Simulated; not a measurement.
Crystal: BaF2.

```
Ba F
1.0
     4.45539    0.00000    0.00000
    -2.22770    3.85848    0.00000
     0.00000    0.00000    6.21667
Ba F
2 4
Direct
  0.66667 0.33333 0.75000
  0.33333 0.66667 0.25000
  0.33333 0.66667 0.75000
  0.66667 0.33333 0.25000
  0.00000 0.00000 0.00000
  0.00000 0.00000 0.50000
```

The cell comes from a database or a generator and needn't be the stable form of this composition.

```yaml
Program: an electronic-structure code
Task: single point
Functional: PBEsol
Potentials_or_basis: all-electron LAPW, scalar-relativistic
Cutoff: 237 eV (chosen from the basis error)
Basis_error_allowed: 0.001 eV/atom
k_mesh: 7 × 7 × 5
Occupations: fermi-dirac, width 0.05 eV
Spin: no spin polarisation
```

On this cell: pressure -4.5 GPa; largest force under 0.003 eV/Å; band gap on the k mesh 5.80 eV, direct.

The same run follows on a disturbed copy (atoms moved at random, drawn with an rms of 0.05 Å):

```
Ba F
1.0
     4.45539    0.00000    0.00000
    -2.22770    3.85848    0.00000
     0.00000    0.00000    6.21667
Ba F
2 4
Cartesian
  2.1890 1.3227 4.6203
  -0.0081 2.6007 1.6017
  -0.0041 2.5828 4.6341
  2.1981 1.2891 1.5613
  -0.0217 0.0077 -0.0152
  0.0280 -0.0004 3.1064
```

What changes?

The energy moves by +2.3 meV/atom; pressure -4.4 GPa; largest force 0.273 eV/Å; band gap on the k mesh 5.79 eV, direct.

Forces on the atoms (eV/Å):
```
Ba   0.100 -0.068  0.245
Ba  -0.084 -0.055 -0.227
F   -0.098  0.072 -0.095
F    0.108  0.086  0.079
F    0.002 -0.021  0.023
F   -0.029 -0.014 -0.025
```

Stress tensor (GPa, compression positive):
```
-5.00 -0.39  0.01
-0.39 -5.16 -0.01
 0.01 -0.01 -2.96
```

Caveats: spin-orbit coupling is left out, which moves the levels of the heavy elements; an odd mesh through Γ misses points on the zone boundary, where band edges often lie.

Of two timed runs behind this (PBEsol single point; inputs of 6 atoms), the shorter took 16 s of wall time and the longer 1.7 min, on 4 threads of Intel Xeon at 2.5 GHz (Skylake/Cascade Lake). Launch command: `dft run input.yaml --threads 4 --pin off --max-ram 12288MiB --backend cpu --events-out ev --progress --plain --runs-dir out`. The hosts were shared, so the times are rough. The program was a development build.
